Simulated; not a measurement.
## Sr7TmCl16: what a change of basis.ecutwfc, scf.max_iter does

Level of theory: PBEsol+U (Tm 6 eV), collinear spin, scalar-relativistic; plane waves to 420 eV (PAW set soft_2), k-mesh 2×2×2. These are the settings of the reference run.

Cell:

```
cell
1.0
     0.0000    6.9077   -6.9077
     6.9077    6.9077    0.0000
     6.9077    0.0000   -6.9077
Tm Sr Cl
1 7 16
Direct
  0.4993 0.0000 0.0005
  0.4991 0.5002 0.0003
  0.9991 0.0002 0.0002
  0.9994 0.5000 0.0003
  0.4993 0.0001 0.5003
  0.4991 0.5001 0.5003
  0.9992 0.0001 0.5003
  0.9992 0.5001 0.5003
  0.1312 0.1229 0.1229
  0.1245 0.6255 0.1241
  0.6218 0.1228 0.1231
  0.6220 0.6321 0.1229
  0.1248 0.1240 0.6256
  0.1246 0.6255 0.6258
  0.6218 0.1228 0.6324
  0.6230 0.6256 0.6257
  0.3755 0.3748 0.3748
  0.3764 0.8774 0.3684
  0.8737 0.3747 0.3750
  0.8739 0.8764 0.3748
  0.3767 0.3681 0.8776
  0.3764 0.8775 0.8777
  0.8737 0.3747 0.8765
  0.8673 0.8776 0.8775
```

The reference run of this cell is solved again as a single point with these keys changed:

| key | reference run | changed run |
| --- | --- | --- |
| basis.ecutwfc | 420 | 50 eV |
| scf.max_iter | not typed | 60 |

Question: How does the changed run end?

Answer: 

```
                                    quantity  reference run  changed run
energy, changed less reference (meV an atom)              0     132454.8
                        gap on the mesh (eV)           3.11         0.00
                     moment of the cell (μB)           1.00         0.25
```

The energy moves by 132455 meV an atom (3178.91 eV for the cell). It took 21 iterations. The change was made on purpose as a fault (a cutoff far too low); the changed values aren't properties of Sr7TmCl16.

Caveats: the reference run: open f or d shells may hold a state above the lowest; a known weakness of the program can leave open 4f or 5f shells on a higher state; a single point, atoms not relaxed again; semilocal functionals make gaps too small and can close them; the changed cutoff lies under the advised one, so the shift is an error of the basis.

Cost: 6 timed runs behind this needed 0.63 to 9.1 s of wall time each (median 1.6 s), on 8 threads of Intel Xeon 6975P-C (Granite Rapids). Of these: PBEsol cell relaxation (3 atoms), 0.89 s; PBEsol single point (24 atoms), 1.3 s; PBEsol phonon run, 3.6 s; PBEsol+U relaxation (24 atoms), 9.1 s. Launch command: `dft run input.yaml --threads 8 --pin off --max-ram 14336MiB --backend cpu --events-out ev --progress --plain --runs-dir out`. The times give a sense of scale, and aren't a controlled comparison. The hosts were shared with other jobs. The program was a development build.
